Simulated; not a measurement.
MgPd (Pm-3m), DFT, PBE, all-electron LAPW, scalar-relativistic.

Command: `dft run input.yaml --threads 1 --pin off --max-ram 3072MiB --backend cpu --events-out ev --progress --plain --runs-dir out`

```yaml
crystal:
  lattice:
    - [3.16, 0.0, 0.0]
    - [0.0, 3.16, 0.0]
    - [0.0, 0.0, 3.16]
  atoms:
    - { symbol: Mg, position: [0.0, 0.0, 0.0] }
    - { symbol: Pd, position: [0.5, 0.5, 0.5], spin: 2.0 }
magnetization:
  spin_polarized: true
  initial_magnetization: 2.0
  spin_locking: { lock_magnetization: hard }
kpoints:
  mp_grid: { grid: [10, 10, 10] }
scf:
  occupations: { method: fermi_dirac, width: 0.05 }
  max_iter: 100
  n_extra_bands: 1
  lower_state_search: "off"
hamiltonian:
  xc: pbe
  pseudopotentials: { kind: all_electron, lapw: { basis_error: 0.001 } }
output:
  forces: true
  stress: true
  eigenvalues: false
```

Task: How does this run end?

Result: The calculation finished and met its thresholds. Too few bands are carried for what is asked.
```
Warning: the band count 16 (scf.n_extra_bands) hosts the net moment |M| = 2.0000 μB (N_el = 28) but caps the reachable moment at 2·n_bands − N_el = 4.0000 μB, below the 19 bands that the automatic rule leaves for it — a moment growing past the seed, or the majority channel's smearing tail, pins there with fewer empty majority states than that count leaves; raise or omit scf.n_extra_bands unless the cap is intended
settings of this run that can trade accuracy for cost: output.eigenvalues: false. Do not mix this run's numbers with those of runs without the same settings; the input reference describes each key
LAPW: plane waves up to 7.572 Å⁻¹, error target 1.0e-3 eV per atom; small_component_spin mean_spin; Mg in spheres of 1.234 Å, 10 of its electrons in bands, Dirac shells []; Pd in spheres of 1.502 Å, 18 of its electrons in bands, Dirac shells [] (how accurate: hamiltonian.pseudopotentials.lapw.basis_error, Limitations)
scf.n_extra_bands = 1 over 15 filled bands (N_el = 28.0): the run solves 16 bands
Engine: dft
Pseudopotentials: kind: all_electron
Pseudopotential: Mg, LAPW, valence charge 10, lapw/all_electron/scalar/gaussian/Mg, Koelling and Harmon's equation, gaussian nucleus
Pseudopotential: Pd, LAPW, valence charge 18, lapw/all_electron/scalar/gaussian/Pd, Koelling and Harmon's equation, gaussian nucleus
Functional definition: PBE
  parameter kappa = 0.804
  parameter beta = 0.06672455060314922
  exchange = pbe_x(kappa = kappa, mu = beta*pi^2/3)
  correlation = pbe_c(beta = beta)
Crystal: 2 atoms, lattice volume = 31.554 Å³
Basis set: ecut = 218.44975257089547 eV, 251 PW (Γ), exchange–correlation at level 2
Bands: 16, of which v1, the nominal top of the filled ones, is band 14 counted from 1 (13 counted from 0)
Symmetry: 48 space group operations
Space group: Pm-3m (ITA 221), of the structure as read, at distance tolerance 3.2e-5 Å
Magnetic group: BNS 221.92 (UNI 1594), of the structure as read, at distance tolerance 3.2e-5 Å
k-points: 56 of 1000
Non-local potential: Mg, projectors of the file, none
Non-local potential: Pd, projectors of the file, none
Initial density: superposition of atomic densities (chi_scale 0.1, normalization cell, long waves kept (reshape's long-wave potential 0.00 eV rms))
Starting moments: Σ|m| = 2 μB on 1 of 2 sites
Initial wavefunctions: plane waves of lowest kinetic energy (no species holds an atomic orbital)
Functional: x = pbe(κ = 0.804, μ = 0.2195149727645171), c = pbe(β = 0.06672455060314922)
iter 1 solved again at ethr=5.51e-3 eV; its pass at ethr=1.00e-1 eV (dr2=1.54e0 eV) is discarded
SCF iter   1: F=—  HF=-142759.351239 eV  |F-HF|=—  |Δ(HF+E_count)|=         —  Δρ=3.58e-2 (↑3.58e-2 ↓2.59e-2)  dr2=1.55e0  dr2_m=7.76e-3  M=2.000 μB ∫|m|=2.000 μB  β_m=0.30  ethr=5.51e-3  ⟨swp⟩=2.0  Hψ=13017  notcnv=0
preconditioner: auto → none  [metal: Δε(μ)=0.024 eV  Ē_g=5.023 eV  σ=0.050 eV  W_gap=0.12  n_scr=6 (ndim 8)  ℏωp=22.9 eV  f_vac=0.000  D(μ)=2.25/eV (n_scr^D=26)  sad-step TF]
iter 2 solved again at ethr=6.91e-5 eV; its pass at ethr=5.51e-3 eV (dr2=1.93e-2 eV) is discarded
[...]
the basis was enlarged: its passes take 1.4 MiB over the memory plan, 2 of 2 planned eigensolver slots
[...]
SCF iter   6: F=—  HF=-142756.791093 eV  |F-HF|=—  |Δ(HF+E_count)|=   1.96e-5  Δρ=6.23e-5 (↑2.81e-5 ↓6.23e-5)  dr2=3.70e-6  dr2_m=1.83e-7  M=2.000 μB ∫|m|=2.000 μB  β_m=0.70  ethr=1.47e-7  ⟨swp⟩=2.3  Hψ=5342  notcnv=0
SCF iter   7: F=—  HF=-142756.791085 eV  |F-HF|=—  |Δ(HF+E_count)|=   7.97e-6  Δρ=1.66e-5 (↑3.93e-6 ↓1.66e-5)  dr2=1.28e-7  dr2_m=2.67e-8  M=2.000 μB ∫|m|=2.000 μB  β_m=0.85  ethr=1.32e-8  ⟨swp⟩=2.2  Hψ=5334  notcnv=0
iter 8 met the thresholds in force, and the SCF goes on: an eigenvalue changes by 0.88 meV, over its tolerance of 0.50 meV (output.eigenvalues, Limitations)
SCF iter   8: F=-142756.791085 eV  HF=-142756.791085 eV  |F-HF|=1.95e-8  |Δ(HF+E_count)|=   2.62e-7  Δρ=1.83e-6 (↑1.83e-6 ↓1.40e-6)  dr2=2.73e-9  dr2_m=3.48e-10  M=2.000 μB ∫|m|=2.000 μB  β_m=0.93  ethr=4.55e-10  ⟨swp⟩=2.6  Hψ=5569  notcnv=0
SCF iter   9: F=-142756.791085 eV  HF=-142756.791085 eV  |F-HF|=8.73e-11  |Δ(HF+E_count)|=   3.81e-9  Δρ=3.19e-7 (↑3.19e-7 ↓2.77e-7)  dr2=8.99e-11  dr2_m=1.15e-11  M=2.000 μB ∫|m|=2.000 μB  ethr=9.75e-12  ⟨swp⟩=3.0  Hψ=5781  notcnv=0
SCF 1 converged in 9 iterations: F = -142756.791085 eV  dr2 = 8.99e-11
SCF converged after 9 iterations
Stability checked in part: among states of this total moment the steps that led to this state did not find it unstable. No probe was made; neither looks for a lower state of another moment (fixed_total_moment; see scf.lower_state_search)
an eigenvalue changed by more than its tolerance at an iteration that met the thresholds in force, so the SCF went on 1 time: the last check found none over its tolerance
Magnetization: 2.0000 μB (15.0000 up, 13.0000 down)
Absolute magnetization: 2.0002 μB (∫|ρ↑−ρ↓|)
Spin contamination: 0.0009 ħ² per cell (⟨S²⟩ above its minimum at these occupations)
Per-site moments (μB) at R_I (Å): [(0.2623048591522359, 1.2342177769455598), (1.3008969933491379, 1.5024224582341486)]
Free energy (F): -142756.791085 eV
Harris-Foulkes:  -142756.791085 eV  (|F-HF|=8.73e-11)
Internal energy: -142756.775215 eV  (E = F + TS)
E sigma→0 (E₀):  -142756.783150 eV
Entropy (-TS):   -0.015870 eV (-7.935 meV/atom)
Fermi energy:    14.781126 (↑ 17.520353, ↓ 12.041900) eV
--- Per-component energies (eV) ---
  E_band       = -512.451465
  E_kinetic    = 148762.683985
  E_xc         = -4372.002614
  E_electrostatic = -287147.456586  (all electrons and nuclei)
  E_smearing   = -0.015870  (= −TS)
  E_closure    = 0.000000  (closes the sum)
  E_atoms      = -142752.851514  (free atoms, spherical and without spin; not in F)
  Σ components = -142756.791085   (vs F -142756.791085, Δ=0.00e0)
  Basis errors (estimates in eV, not in F): energy 2.7e-4 per atom: plane waves 2.1e-4 (1.5e-4 summed), levels above the bands 6.3e-17, relativity 4.7e-8, radial functions 5.9e-5, core shells 4.8e-7; eigenvalues (radial functions only) 2.3e-6; not estimated: angular momenta, meshes, grids; target (lapw.basis_error) 1.0e-3; muffin-tin radii Mg 1.234 Å, Pd 1.502 Å
--- Forces (eV/Å), atoms counted from 1 ---
  atom   1  Mg    -0.00000000     0.00000000     0.00000000
  atom   2  Pd     0.00000000     0.00000000    -0.00000000
  max |Σ_I F_I| component: 3.62e-31 eV/Å
--- Stress (GPa, compression-positive) ---
       14.757317      -0.000000       0.000000
       -0.000000      14.757317       0.000000
        0.000000       0.000000      14.757317
  P = ⅓ Tr σ = 14.7573 GPa (147.573 kbar)
settings of this run that can trade accuracy for cost: output.eigenvalues: false. Do not mix this run's numbers with those of runs without the same settings; the input reference describes each key
```

Run time: the run behind this (2 atoms in its input) needed 19 s of wall time on one thread of Arm Neoverse V1, with a peak memory of 0.38 GiB. The machine was shared, so the time is rough. The program was a development build.
